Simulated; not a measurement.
This script for a comparison of functionals at one structure of HgTe, space group I-4m2 with the program's Python interface holds a mistake.

`xc_hgte.py`
```python
"""Functional comparison for HgTe (totals differ with the potentials too)."""

import warnings

import dft
import numpy as np

CUTOFF_EV = 550
KMESH = (8, 8, 8)
TOLERANCE = 1e-09
FILLING = "Fixed"

warnings.simplefilter("ignore", dft.DeckWarning)

vectors = np.array([
    [-3.045603, 3.045603, 1.55941],
    [3.045603, -3.045603, 1.55941],
    [3.045603, 3.045603, -1.55941],
])
structure = (
    dft.Lattice.of(vectors)
    .atom("Hg", (0.25, 0.75, 0.5))
    .atom("Te", (0.0, 0.0, 0.0))
)

base = (
    structure.calculation()
    .pseudopotentials("paw")
    .basis(CUTOFF_EV)
    .kpoints(*KMESH, center="gamma")
    .scf(tolerance=TOLERANCE)
    .occupations(FILLING)
    .stress()
)

rows = []
for value in ["r2scan", "pbesol", "blyp"]:
    rep = base.functional(value).run().report
    rows.append((value, rep["free_energy_ev"] / len(rep["lattice"]["sites"]), rep["n_iterations"], sum(rep["stress_gpa"][i][i] for i in range(3)) / 3, rep["n_kpoints"]))

print("  functional   F/atom (eV)    iterations       P (GPa)      k-points")
for row in rows:
    print(f"{str(row[0]):>12s}  {row[1]:12.5f}  {row[2]:12d}  {row[3]:12.3f}  {row[4]:12d}")
```

Output of `python xc_hgte.py`:
```text
RunWarning: iter 1: σ=0 fill of 18 bands saw a band overlap (occupied 12.4173 eV > unoccupied 9.3332 eV) — on an unconverged iterate often a transient of an unconverged empty band; one that stands at the close is told there (band_overlap_at_count); if the run [...]
RunWarning: the bands overlap at the fill by count (18 filled at each k-point of a channel): the highest filled level, 12.455301 eV at k-index 4, stands 3.0917 eV over the lowest empty one, 9.363566 eV at k-index 54, so that a fill of the lowest levels lies [...]
  functional   F/atom (eV)    iterations       P (GPa)      k-points
      r2scan  -10411.14710             7         0.322            59
      pbesol  -10284.59588             7        -1.987            59
        blyp  -10418.79033             8         5.766            59
```
(Warnings from the package without file and line, shortened, repeats left out.)

The script ran to its end, but the result can't be trusted. Why?

The fault: fixed occupations, though the bands overlap at this level of theory. The change:

```diff
--- before
+++ after
@@ -10,3 +10,4 @@
 TOLERANCE = 1e-09
-FILLING = "Fixed"
+FILLING = "fermi_dirac"
+SIGMA = 0.05
 
@@ -31,3 +32,3 @@
     .scf(tolerance=TOLERANCE)
-    .occupations(FILLING)
+    .occupations(FILLING, width=SIGMA)
     .stress()
```

With that change:

Output of `python xc_hgte.py`:
```text
  functional   F/atom (eV)    iterations       P (GPa)      k-points
      r2scan  -10411.33727             9        -1.454            59
      pbesol  -10284.78044             8        -3.708            59
        blyp  -10418.96899             9         4.070            59
```

BLYP can be off by several per cent in the lattices of metals, and by several GPa in the pressure at a fixed cell. The program warned that this SCF threshold is loose for forces or stresses. Pressure is positive in compression. Spin-orbit coupling, which matters for elements this heavy, is left out. This cell is a computed structure, which may not be the phase found in nature. Total energies of different functionals can't be compared; pressures, moments and gaps at this one structure can. The script silences the warnings on its input, which a real study should read. Finished in 43 s on 1 thread of Arm Neoverse V2 (shared host), peak memory 0.67 GiB.
